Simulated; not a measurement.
## FeO (Wuestite): the effect of functional

The system is FeO (Wuestite).

```
Fe O
1.0
     1.49829    0.86504    2.48552
    -1.49829    0.86504    2.48552
     0.00000   -1.73008    2.48552
Fe O
1 1
Direct
  0.00000 0.00000 0.00000
  0.50000 0.50000 0.50000
```

The cell isn't the ideal one: volume scaled by 0.96.

Alike in all runs:

* Program: an electronic-structure code
* Task: single point
* Potentials or basis: all-electron LAPW, scalar-relativistic
* Cutoff: 358 eV (chosen from the basis error)
* Basis error allowed: 0.001 eV/atom
* k mesh: 11 × 11 × 11
* Occupations: fermi-dirac, width 0.05 eV
* Spin: collinear spin, ferromagnetic start
* Starting moments: [3.0, 0.0] μB

```csv
functional,pressure (GPa),moment (μB)
LDA,-9.6,3.99
PBEsol,?,?
r2SCAN,1.9,4.00
```

Q: What does the run with functional PBEsol give?

A: Pressure -2.1 GPa; moment 4.00 μB.

Caveats: a cell with one magnetic atom can't hold antiferromagnetic order, which such compounds often take.

Wall time of the runs with 2 atoms in the input: LDA single point, 31 s; PBEsol single point, 36 s; r2SCAN single point, 7.4 min. They ran on 2 threads of Arm Neoverse V1. This isn't a like-for-like benchmark. The hosts were shared, so the times are rough. The program was a development build.
